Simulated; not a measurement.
Runs of the program on TiNi. The structure is cubic, space group Pm-3m (No. 221). The conventional cell has a = 2.988 Å, b = 2.988 Å, c = 2.988 Å, α = 90.00°, β = 90.00°, γ = 90.00°. Ni (site symmetry m-3m) is surrounded by 8 Ti at 2.59 Å. Around Ti (site symmetry m-3m) lie 8 Ni at 2.59 Å. The cell comes from a database or a generator and needn't be the stable form of this composition.

```csv
task,potentials or basis,spin,fixed moment (μB),k mesh,cutoff (eV),gap on the mesh (eV),pressure (GPa),moment (μB)
single point,built-in PAW,"collinear, ferromagnetic start",-,9 × 9 × 9,420,none,-3.1,0.00
single point,built-in PAW,"collinear, ferromagnetic start",4.0,8 × 8 × 8,420,-,(b),4.00
single point,built-in PAW,"collinear, ferromagnetic start",0.5,8 × 8 × 8,420,-,-2.7,0.50
single point,built-in PAW,"collinear, random start",-,9 × 9 × 9,420,none,-3.1,0.00
single point,built-in PAW,"collinear, ferromagnetic start",2.5,8 × 8 × 8,420,-,3.5,2.50
single point,built-in PAW,"non-collinear, random start",-,7 × 7 × 7,420,none,(a),0.00
single point,built-in PAW,"collinear, ferromagnetic start",3.0,8 × 8 × 8,420,-,7.5,3.00
```

Alike in all rows: level PBEsol; cell as given; smearing fermi-dirac 0.05 eV.

Fill in the values left out.

(a) -3.2; (b) 17.7.

Caveats: the PAW data sets come from PBE, with cores solved anew for the run's functional, which leaves a small shift of forces and pressure; the total moment is fixed, so each spin has its own Fermi level (some runs); the thresholds are loose for stress (some runs); the starting moments weren't kept (some runs).

A gap of «none» marks a metal or a gap under the smearing width.

Time and hardware: 7 timed runs behind this (PBEsol single point; inputs of 2 atoms) needed 1.2 to 5 s of wall time each (median 1.6 s), on 2 threads of Intel Xeon Platinum 8488C (Sapphire Rapids). Launch command: `dft run input.yaml --threads 2 --pin off --max-ram 5632MiB --backend cpu --events-out ev --progress --plain --runs-dir out`. The hosts were shared with other jobs. The program was a development build.
